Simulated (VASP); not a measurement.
Write the native input for VASP 6.6.1 that does the following.

| Property | Result |
| --- | --- |
| Task | relaxation of cell and atoms |
| Functional | PBE |
| Potentials or basis | VASP PAW PBE potentials, release 64 (Al, Pt) |
| Cutoff | 600 eV |
| k mesh | 6 × 6 × 4 |
| Occupations | gaussian, width 0.1 eV |
| Spin | no spin polarisation |
| Dipole correction | no |
| Further INCAR settings | ALGO = Fast; EDIFF = 1e-06; IBRION = 2; EDIFFG = -0.04; NSW = 60; ISIF = 3 |

The structure of Al3Pt2 lies in POSCAR:

```
Al3Pt2
1.0
    4.2071400000      0.0000000000      0.0000000000
   -2.1035700000      3.6434900000      0.0000000000
    0.0000000000      0.0000000000      5.1889620000
Al Pt
3 2
Direct
    0.0000000000      0.0000000000      0.0000000000
    0.3333330000      0.6666670000      0.6468300000
    0.6666670000      0.3333330000      0.3531700000
    0.3333330000      0.6666670000      0.1661260000
    0.6666670000      0.3333330000      0.8338750000
```

The cell comes from a database or a generator and needn't be the stable form of this composition.

One way to write it, as run:

INCAR

```
SYSTEM = Al3Pt2
PREC = Accurate
ENCUT = 600
EDIFF = 1E-6
ISMEAR = 0
SIGMA = 0.1
LREAL = .False.
LASPH = .True.
NELM = 100
ALGO = Fast
ISIF = 3
LWAVE = .False.
LCHARG = .False.
GGA = PE
IBRION = 2
NSW = 60
EDIFFG = -0.04
```

KPOINTS

```
regular mesh
0
Gamma
  6 6 4
  0 0 0
```

Potentials or basis: VASP PAW PBE potentials, release 64 (Al, Pt).

Command:

```console
$ cat potpaw_PBE.64/Al/POTCAR potpaw_PBE.64/Pt/POTCAR > POTCAR
$ mpirun -np 1 vasp_std > vasp.out
```

It gave:

| Quantity | Value |
| --- | --- |
| Relaxed volume | 16.29 Å³/atom |
| Relaxed cell | a = 4.244 Å, b = 4.244 Å, c = 5.222 Å, α = 90.00°, β = 90.00°, γ = 120.00° |
| Space group after relaxing (to 0.05 Å) | P-3m1 (No. 164) |
| Energy gained by relaxing | 4.7 meV/atom |
| Ionic steps | 5 |
| Pressure after relaxing | 0.0 GPa |
| Largest force after relaxing | 0.020 eV/Å |
| Band gap on the k mesh | none (metal or under the smearing width) |

Wall time 110 s on 1 thread of Intel(R) Xeon(R) Platinum 8488C (Sapphire Rapids), with other jobs on the host, peak memory 0.25 GiB.
